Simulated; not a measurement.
TiAs:

```
As Ti
1.0
     3.68019    0.00000    0.00000
    -1.84009    3.18714    0.00000
     0.00000    0.00000    6.02367
As Ti
2 2
Direct
  0.33333 0.66667 0.25000
  0.66667 0.33333 0.75000
  0.00000 0.00000 0.00000
  0.00000 0.00000 0.50000
```

The cell is a database's computed one.

| Property | Result |
| --- | --- |
| Program | unnamed code |
| Task | relaxation of cell and atoms |
| Functional | HSE06 |
| Potentials or basis | built-in PAW |
| Cutoff | 420 eV (not typed: the program's choice for these potentials) |
| k mesh | 6 × 6 × 4 |
| Occupations | fermi-dirac, width 0.05 eV |
| Spin | no spin polarisation |

At the start: volume 17.66 Å³/atom.

Q: Where does the relaxation end?

A: It ends after 5 steps and the volume is 17.30 Å³/atom (-2.1 %); space group P6_3/mmc (No. 194, to 0.05 Å).

The path:
```
step  energy change (eV)  largest force (eV/Å)  volume (Å³)
   1              0.0000                0.0000        70.65
   2             -0.0108                0.0000        68.61
   3             -0.0127                0.0000        69.20
   4             -0.0128                0.0000        69.19
   5             -0.0124                0.0000        69.19
```

Final structure:
```
As Ti
1.0
     3.64466    0.00000    0.00000
    -1.82233    3.15637    0.00000
     0.00000    0.00000    6.01440
As Ti
2 2
Cartesian
  0.0000 2.1042 1.5036
  1.8223 1.0521 4.5108
  0.0000 0.0000 0.0000
  0.0000 0.0000 3.0072
```

Caveat: the plane-wave basis is chosen anew once the cell has moved, so the energies of steps on either side of that aren't comparable; the PAW data sets come from PBE, with cores solved anew for the run's functional, which leaves a small shift of forces and pressure.

The HSE06 cell relaxation behind this (4 atoms in its input) took 2.3 min (wall time) on one NVIDIA H100 GPU, with 2 threads of AMD EPYC 7R13 (Zen 3). The host was shared, and the program was a development build.
